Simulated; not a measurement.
# AlGaN2: short molecular dynamics

The task, for AlGaN2: follow short trajectories in a supercell.

Program: an electronic-structure code. Level of theory: DFT PBEsol, scalar-relativistic, plane waves, PAW. These are calculated values, not measurements.

## 1. The structure to begin with

The structure is trigonal, space group P3m1 (No. 156). Conventional cell: a = 3.145 Å, b = 3.145 Å, c = 5.097 Å, α = 90.00°, β = 90.00°, γ = 120.00°. Around Al (site symmetry 3m) lie 4 N at 1.89 to 1.90 Å. Ga (site symmetry 3m) is surrounded by 4 N at 1.93 to 1.96 Å. N (site symmetry 3m) has 3 Al at 1.90 Å and 1 Ga at 1.96 Å as nearest neighbours. N (site symmetry 3m) is surrounded by 1 Al at 1.89 Å and 3 Ga at 1.93 Å.

Structure file:

```cif
data_structure
_symmetry_space_group_name_H-M 'P 1'
_symmetry_Int_Tables_number 1
_cell_length_a 5.9893
_cell_length_b 5.9893
_cell_length_c 6.2906
_cell_angle_alpha 105.223
_cell_angle_beta 105.223
_cell_angle_gamma 116.643
_cell_volume 174.67
loop_
_atom_site_label
_atom_site_type_symbol
_atom_site_fract_x
_atom_site_fract_y
_atom_site_fract_z
_atom_site_occupancy
Al1 Al 0.00037 0.99963 0.50000 1
Al2 Al 0.00037 0.99963 0.00000 1
Al3 Al 0.50037 0.49963 0.50000 1
Al4 Al 0.50037 0.49963 0.00000 1
Ga1 Ga 0.08475 0.58192 0.66667 1
Ga2 Ga 0.08475 0.58192 0.16667 1
Ga3 Ga 0.58475 0.08192 0.66667 1
Ga4 Ga 0.58475 0.08192 0.16667 1
N1 N 0.27743 0.38924 0.66667 1
N2 N 0.27743 0.38924 0.16667 1
N3 N 0.77743 0.88924 0.66667 1
N4 N 0.77743 0.88924 0.16667 1
N5 N 0.18592 0.81408 0.50000 1
N6 N 0.18592 0.81408 0.00000 1
N7 N 0.68592 0.31408 0.50000 1
N8 N 0.68592 0.31408 0.00000 1
```

It goes back to an entry of the Materials Project, which need not be the stable form.

No relaxation comes first: the listed cell is the starting point.

## 2. Reference: the perfect supercell

Contents of input.yaml:

```yaml
crystal:
  lattice:
    - [1.5726413221, 2.7238946718, -5.09689373]
    - [1.5726413221, 2.7238946718, 5.09689373]
    - [3.145282644, -5.4477893437, 0.0]
  atoms:
    - { symbol: Al, position: [0.000368115, 0.999631885, 0.5] }
    - { symbol: Al, position: [0.000368115, 0.999631885, 0.0] }
    - { symbol: Al, position: [0.500368115, 0.499631885, 0.5] }
    - { symbol: Al, position: [0.500368115, 0.499631885, 0.0] }
    - { symbol: Ga, position: [0.0847462283, 0.5819204383, 0.6666666667] }
    - { symbol: Ga, position: [0.0847462283, 0.5819204383, 0.1666666667] }
    - { symbol: Ga, position: [0.5847462283, 0.0819204383, 0.6666666667] }
    - { symbol: Ga, position: [0.5847462283, 0.0819204383, 0.1666666667] }
    - { symbol: "N", position: [0.2774315133, 0.3892351533, 0.6666666667] }
    - { symbol: "N", position: [0.2774315133, 0.3892351533, 0.1666666667] }
    - { symbol: "N", position: [0.7774315133, 0.8892351533, 0.6666666667] }
    - { symbol: "N", position: [0.7774315133, 0.8892351533, 0.1666666667] }
    - { symbol: "N", position: [0.185920805, 0.814079195, 0.5] }
    - { symbol: "N", position: [0.185920805, 0.814079195, 0.0] }
    - { symbol: "N", position: [0.685920805, 0.314079195, 0.5] }
    - { symbol: "N", position: [0.685920805, 0.314079195, 0.0] }
  symmetry: { detect: false }
basis:
  ecutwfc: 420
kpoints:
  mp_grid: { grid: [2, 2, 2], shift: [0.5, 0.5, 0.5] }
hamiltonian:
  xc: pbesol
scf:
  occupations: { method: gaussian, width: 0.1 }
output:
  forces: true
  stress: true
  eigenvalues: true
```

The run is started by

```console
$ dft run input.yaml --threads 4 --pin off --max-ram 5120MiB --backend cpu --events-out ev --progress --plain --runs-dir out
```

Standard output, cut to the lines that bear on the results:

```text
Warning: RAYON_NUM_THREADS=4 ignored (pool sized by the plan → 4); use --threads N
[...]
Pseudopotentials: kind: paw
Pseudopotential: Al, paw, valence charge 3, recommended cutoff 420 eV (normal), Al.paw
Pseudopotential: Ga, paw, valence charge 13, recommended cutoff 420 eV (normal), Ga.paw
Pseudopotential: N, paw, valence charge 5, recommended cutoff 420 eV (normal), N.paw
Functional definition: PBEsol
[...]
Crystal: 16 atoms, lattice volume = 174.669 Å³
Basis set: ecut = 420 eV, 3389 PW (Γ), exchange–correlation on 90×90×90 points (8 copies of the dense FFT grid, shifted against one another)
Bands: 68, of which v1, the nominal top of the filled ones, is band 52 counted from 1 (51 counted from 0)
Symmetry: 1 space group operations
k-points: 4 of 8 (time reversal used)
[...]
SCF iter   1: F=—  HF=-20115.259491 eV  |F-HF|=—  |Δ(HF+E_count)|=         —  Δρ=1.23e-2  dr2=2.75e-1  ethr=1.77e-3  ⟨swp⟩=6.5  Hψ=1125  notcnv=0  defer=1
[...]
SCF iter   8: F=-20115.179119 eV  HF=-20115.179119 eV  |F-HF|=4.80e-9  |Δ(HF+E_count)|=   2.38e-8  Δρ=3.12e-6  dr2=1.62e-8  ethr=9.62e-11  ⟨swp⟩=8.0  Hψ=1009  notcnv=0
[...]
SCF converged after 8 iterations
Free energy (F): -20115.179119 eV
[...]
E sigma→0 (E₀):  -20115.179119 eV
Fermi energy:    10.510850 eV
[...]
--- Forces (eV/Å), atoms counted from 1 ---
  atom   1  Al     0.01693832    -0.00977739     0.05068172
  atom   2  Al     0.01693949    -0.00977773     0.05068213
  atom   3  Al     0.01693938    -0.00977627     0.05068296
  atom   4  Al     0.01694074    -0.00977758     0.05068396
  atom   5  Ga     0.00404930    -0.00233767    -0.00067241
  atom   6  Ga     0.00404987    -0.00233782    -0.00067334
  atom   7  Ga     0.00404816    -0.00233829    -0.00067358
  atom   8  Ga     0.00404867    -0.00233878    -0.00067369
[...]
--- Stress (GPa, compression-positive) ---
       -0.163082       0.378011      -0.077028
        0.378010       0.273401       0.044464
       -0.077028       0.044417       0.412112
  P = ⅓ Tr σ = 0.1741 GPa (1.741 kbar)
--- Band table (eV) ---
[...]
```

Wall time 3 s (4 threads of an Arm CPU, shared host); peak memory 0.51 GiB.

## 3. A trajectory at 2600 K

79 steps of 2 fs with a Nosé–Hoover thermostat, velocities drawn for 2600 K, at 1.10 times the reference volume.

input.yaml, as its differences from that of step 2:

```diff
@@ -2,5 +2,5 @@
   lattice:
-    - [1.5726413221, 2.7238946718, -5.09689373]
-    - [1.5726413221, 2.7238946718, 5.09689373]
-    - [3.145282644, -5.4477893437, 0.0]
+    - [1.6234063655, 2.8118223063, -5.2614220481]
+    - [1.6234063655, 2.8118223063, 5.2614220481]
+    - [3.2468127309, -5.6236446127, 0.0]
   atoms:
@@ -22,3 +22,2 @@
     - { symbol: "N", position: [0.685920805, 0.314079195, 0.0] }
-  symmetry: { detect: false }
 basis:
@@ -30,3 +29,5 @@
 scf:
-  occupations: { method: gaussian, width: 0.1 }
+  occupations: { method: fermi_dirac, width: 0.2241 }
+  lower_state_search: "off"
+  convergence: { dr2_threshold: 1.0e-07 }
 output:
@@ -34,2 +35,8 @@
   stress: true
-  eigenvalues: true
+md:
+  timestep: 2.0
+  n_steps: 79
+  ensemble: nvt_nose_hoover
+  temperature: 2600.0
+  initial_velocities: maxwell_boltzmann
+  seed: 65692
```

The run is started by

```console
$ dft run input.yaml --threads 4 --pin off --max-ram 5120MiB --backend cpu --events-out ev --progress --plain --runs-dir out
```

Standard output, cut to the lines that bear on the results:

```text
Warning: md: disabling space-group detection — thermal motion breaks the input geometry's symmetry, so no spatial operation reduces the k-mesh or symmetrises the density; time reversal is kept, so that k and −k are solved as one point where they differ and the mesh holds both, and exact [...]
Warning: output.stress: scf.convergence.dr2_threshold = 1e-7 eV (the SCF's general default) is looser than the 1.6e-9 eV advised for a printed stress (1e-10 eV for each atom of the cell: 16). What an SCF threshold leaves in a stress goes as its square root, and in the free energy as the [...]
Warning: RAYON_NUM_THREADS=4 ignored (pool sized by the plan → 4); use --threads N
band count auto-derived: 71 (N_el = 104.0; filled up to band 52; 68 by the electrons, moments and atoms)
[...]
[... 5 set-up lines as earlier in the session ...]
[...]
Crystal: 16 atoms, lattice volume = 192.136 Å³
[...]
Bands: 71, of which v1, the nominal top of the filled ones, is band 52 counted from 1 (51 counted from 0)
[... 1 set-up line as earlier in the session ...]
k-points: 4 of 8 (time reversal used)
[...]
SCF iter   1: F=—  HF=-20114.377693 eV  |F-HF|=—  |Δ(HF+E_count)|=         —  Δρ=1.23e-2  dr2=3.11e-1  ethr=1.77e-3  ⟨swp⟩=6.2  Hψ=1162  notcnv=0
[...]
md step     0: t =     0.00 fs  T =  2600.0 K  F+E_penalty+E_count = -20114.29136511 eV  E_kin = 5.041140 eV  conserved = -20109.25022515 eV  P_inst = -12.1550 GPa  (8 SCF iters)
[...]
md step     4: t =     8.00 fs  T =  1596.4 K  F+E_penalty+E_count = -20112.32150995 eV  E_kin = 3.095182 eV  conserved = -20109.22816218 eV  P_inst = -10.4880 GPa  (7 SCF iters)
[...]
md step     8: t =    16.00 fs  T =   895.0 K  F+E_penalty+E_count = -20110.94753659 eV  E_kin = 1.735343 eV  conserved = -20109.22450354 eV  P_inst = -10.1730 GPa  (4 SCF iters)
[...]
md step    12: t =    24.00 fs  T =  1088.3 K  F+E_penalty+E_count = -20111.30637746 eV  E_kin = 2.110147 eV  conserved = -20109.23494514 eV  P_inst = -11.9331 GPa  (3 SCF iters)
[...]
md step    15: t =    30.00 fs  T =   981.3 K  F+E_penalty+E_count = -20111.06224796 eV  E_kin = 1.902569 eV  conserved = -20109.22918282 eV  P_inst = -11.9930 GPa  (4 SCF iters)
md step    16: t =    32.00 fs  T =   936.7 K  F+E_penalty+E_count = -20110.96257344 eV  E_kin = 1.816107 eV  conserved = -20109.22730586 eV  P_inst = -11.8314 GPa  (4 SCF iters)
```

## 4. The output, continued: dynamics (nvt_nose_hoover) at 2600 K, volume x 1.1

Output, continued, cut to the lines that bear on the results:

```text
md step    17: t =    34.00 fs  T =   913.2 K  F+E_penalty+E_count = -20110.90383534 eV  E_kin = 1.770646 eV  conserved = -20109.22593533 eV  P_inst = -11.6410 GPa  (4 SCF iters)
[...]
md step    32: t =    64.00 fs  T =  1543.6 K  F+E_penalty+E_count = -20111.72794205 eV  E_kin = 2.992854 eV  conserved = -20109.23268512 eV  P_inst = -10.0649 GPa  (4 SCF iters)
[...]
md step    47: t =    94.00 fs  T =  1559.9 K  F+E_penalty+E_count = -20111.17399644 eV  E_kin = 3.024497 eV  conserved = -20109.22139555 eV  P_inst = -8.3958 GPa  (4 SCF iters)
[...]
md step    62: t =   124.00 fs  T =  1533.7 K  F+E_penalty+E_count = -20110.55448634 eV  E_kin = 2.973640 eV  conserved = -20109.22714932 eV  P_inst = -10.2966 GPa  (4 SCF iters)
[...]
E sigma→0 (E₀):  -20109.807734 eV
Entropy (-TS):   -0.005670 eV (-0.354 meV/atom)
Fermi energy:    8.995172 eV
[...]
--- Forces (eV/Å), atoms counted from 1 ---
  atom   1  Al     0.86993373    -1.74789572    -1.00963439
  atom   2  Al     0.90032725     3.15539073    -2.11839645
  atom   3  Al    -2.28727898     1.27072538     0.45072382
  atom   4  Al    -1.22102201    -0.16480422     1.30781827
  atom   5  Ga    -1.33593883    -1.05412403    -1.48625869
  atom   6  Ga    -2.01755669     1.54931023    -2.94007756
  atom   7  Ga    -3.16034340    -1.52374062    -1.31747284
  atom   8  Ga     0.62275461    -3.12331491     0.17931504
[...]
--- Stress (GPa, compression-positive) ---
       -8.693405      -3.951992       1.757904
       -3.952007      -3.903600       0.872295
        1.757901       0.872289     -11.853631
  P = ⅓ Tr σ = -8.1502 GPa (-81.502 kbar)
--- MD trajectory: 79 steps, t = 0.0 → 158.0 fs ---
  final state: T = 1398.4 K   F+E_penalty+E_count = -20109.81056870 eV   E_kin = 2.711446 eV
  conserved energy: peak-to-peak 3.481e-2 eV (2.176e-3 eV/atom) over 158.0 fs
```

Run time: 3.2 min. Hardware: 4 threads of an Arm CPU, shared host; peak memory 0.59 GiB.

## 5. Along the run

One row in 4; energies are changes from the first frame, and the pressure holds the kinetic part:

| time (fs) | T (K) | potential (meV/atom) | conserved (meV/atom) | pressure (GPa) |
| --- | --- | --- | --- | --- |
| 0.0 | 2600 | 0.0 | 0.00 | -12.2 |
| 8.0 | 1596 | 123.1 | 1.38 | -10.5 |
| 16.0 | 895 | 209.0 | 1.61 | -10.2 |
| 24.0 | 1088 | 186.6 | 0.96 | -11.9 |
| 32.0 | 937 | 208.0 | 1.43 | -11.8 |
| 40.0 | 1054 | 197.3 | 1.40 | -11.1 |
| 48.0 | 1360 | 165.3 | 0.81 | -9.9 |
| 56.0 | 1488 | 157.5 | 1.11 | -9.3 |
| 64.0 | 1544 | 160.2 | 1.10 | -10.1 |
| 72.0 | 1302 | 198.9 | 1.65 | -10.0 |
| 80.0 | 1463 | 188.4 | 1.30 | -10.2 |
| 88.0 | 1479 | 196.9 | 1.54 | -9.2 |
| 96.0 | 1658 | 185.5 | 1.78 | -8.4 |
| 104.0 | 2182 | 132.9 | 0.81 | -9.4 |
| 112.0 | 1715 | 201.4 | 1.62 | -9.5 |
| 120.0 | 1337 | 254.6 | 2.01 | -9.8 |
| 128.0 | 1699 | 217.0 | 1.23 | -10.4 |
| 136.0 | 1698 | 225.1 | 1.87 | -9.5 |
| 144.0 | 1884 | 209.3 | 1.38 | -9.4 |
| 152.0 | 1659 | 243.7 | 1.63 | -8.0 |

Positions and forces at chosen times:

```xyz
16
Lattice="1.623 2.812 -5.261 1.623 2.812 5.261 3.247 -5.624 0.000" Properties=species:S:1:pos:R:3:forces:R:3 pbc="T T T" time_fs=106.0 T_K=2186
Al    3.238   -0.130    5.160    0.059    1.067    0.169
Al    1.689    2.698    5.183   -1.186    0.844    1.700
Al    3.092   -0.056    0.220    0.106   -0.059   -1.402
Al    1.708    2.819    0.061   -1.821    0.119   -1.117
Ga    3.156   -1.904    2.626    0.403   -0.506    1.526
Ga    1.741    1.036    2.601   -1.799   -2.111    0.529
Ga    3.265   -1.717   -2.770    0.631   -2.576    1.586
Ga    1.701    0.872   -2.647   -1.150    1.632    0.826
N     3.124   -1.940    0.762    0.276    0.123   -2.142
N     1.413    1.049    0.633    1.528   -1.550    0.295
N     4.649    0.947    0.600    1.269   -0.374   -0.492
N     3.242    3.719    0.616    0.738    0.085    0.185
N     3.313   -0.048    3.189   -0.215    0.629    0.803
N     1.553    2.726    3.377    0.580    1.477   -1.438
N     3.149   -0.082   -1.843    0.777    0.743    0.340
N     1.699    2.761   -1.860   -0.196    0.457   -1.367
16
Lattice="1.623 2.812 -5.261 1.623 2.812 5.261 3.247 -5.624 0.000" Properties=species:S:1:pos:R:3:forces:R:3 pbc="T T T" time_fs=158.0 T_K=1398
Al    3.142    0.103    5.250    0.870   -1.748   -1.010
Al    1.518    2.538    5.471    0.900    3.155   -2.118
Al    3.396   -0.121   -0.099   -2.287    1.271    0.451
Al    1.493    2.610   -0.160   -1.221   -0.165    1.308
Ga    3.337   -1.799    2.786   -1.336   -1.054   -1.486
Ga    1.621    0.876    2.775   -2.018    1.549   -2.940
Ga    3.574   -1.656   -2.772   -3.160   -1.524   -1.317
Ga    1.451    1.004   -2.676    0.623   -3.123    0.179
N     3.184   -1.912    0.402    0.794   -0.333    0.649
N     1.612    0.838    0.502   -0.731   -1.121    0.322
N     4.803    1.001    0.646    0.870   -1.353   -1.701
N     3.022    3.496    0.456    0.910    1.849    1.524
N     3.037   -0.033    3.140    3.664   -0.780    3.058
N     1.521    2.692    3.389    0.576    0.942    0.039
N     3.235   -0.044   -2.192   -0.311    3.669    2.462
N     1.473    2.792   -2.069    1.858   -1.235    0.581
```

Pair distribution functions g(r) over the second half, up to half the cell's height:

| r (Å) | Al-N | Ga-N |
| --- | --- | --- |
| 1.65 | 0.0 | 0.0 |
| 1.75 | 1.2 | 1.1 |
| 1.85 | 5.2 | 3.6 |
| 1.95 | 6.0 | 6.2 |
| 2.05 | 4.2 | 4.5 |
| 2.15 | 2.4 | 2.3 |
| 2.25 | 0.7 | 0.8 |
| 2.35 | 0.1 | 0.4 |

## 6. Summary of results

| quantity | value |
| --- | --- |
| mean temperature, second half (2600 K run) | 1675 K, spread 227 K |
| mean pressure, second half (2600 K run) | -9.2 GPa |
| mean potential energy above the perfect cell (2600 K run) | 264 meV/atom |
| mean square move, first to last frame (2600 K run) | Al 0.06, Ga 0.09, N 0.03 Å² |
| largest change of the conserved energy (2600 K run) | 2.18 meV/atom |

What this shows: Over the second half of the 2600 K run the temperature averages 1675 K, with a standard deviation of 227 K. The conserved energy moves by 2.18 meV/atom, 0.6 % of the kinetic energy at the starting temperature, which is small. Among the stored frames no atom gets farther than 0.5 Å from its first place (drift of the whole removed), against a shortest distance of 1.95 Å, so within this short run the atoms stay near their sites. Runs this short are not equilibrated, so the means are rough.
